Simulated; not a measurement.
MgAl2C2:

```
Al Mg C
1.0
     3.37700    0.00000    0.00000
    -1.68850    2.92457    0.00000
     0.00000    0.00000    5.81700
Al Mg C
2 1 2
Direct
  0.66667 0.33333 0.62270
  0.33333 0.66667 0.37730
  0.00000 0.00000 0.00000
  0.66667 0.33333 0.26540
  0.33333 0.66667 0.73460
```

| Quantity | Value |
| --- | --- |
| Program | unnamed code |
| Task | relaxation of cell and atoms |
| Functional | PBEsol |
| Potentials or basis | built-in PAW |
| Cutoff | 420 eV (not typed: the program's choice for these potentials) |
| k mesh | 7 × 7 × 4 |
| Occupations | fermi-dirac, width 0.05 eV |
| Spin | no spin polarisation |

At the start: volume 11.49 Å³/atom.

Q: How do energy, volume and symmetry change on relaxing?

A: It ends after 7 steps and the volume is 11.40 Å³/atom (-0.8 %); space group P-3m1 (No. 164, to 0.05 Å).

The path:
| step | energy change (eV) | largest force (eV/Å) | volume (Å³) |
| --- | --- | --- | --- |
| 1 | 0.0000 | 3.0438 | 57.45 |
| 2 | -0.3473 | 1.0912 | 56.33 |
| 3 | -0.4455 | 0.5556 | 56.69 |
| 4 | -0.4846 | 0.1469 | 56.93 |
| 5 | -0.4876 | 0.0277 | 56.97 |
| 6 | -0.4877 | 0.0011 | 56.98 |
| 7 | -0.4872 | 0.0011 | 56.98 |

Final structure:
```
CELL_PARAMETERS angstrom
3.37559 0.00000 0.00000
-1.68780 2.92335 0.00000
0.00000 0.00000 5.77405
ATOMIC_POSITIONS crystal
Al 0.66667 0.33333 0.65002
Al 0.33333 0.66667 0.34998
Mg 0.00000 0.00000 0.00000
C 0.66667 0.33333 0.26936
C 0.33333 0.66667 0.73064
```

Caveat: the plane-wave basis is chosen anew once the cell has moved, so the energies of steps on either side of that aren't comparable; the PAW data sets come from PBE, with cores solved anew for the run's functional, which leaves a small shift of forces and pressure.

Time and hardware: the PBEsol cell relaxation behind this (5 atoms in its input) took 7.3 s on 2 threads of Arm Neoverse V1, with a peak memory of 0.33 GiB. The command was `dft run input.yaml --threads 2 --pin off --max-ram 5632MiB --backend cpu --events-out ev --progress --plain --runs-dir out`. The host was shared with other jobs. The program was a development build.
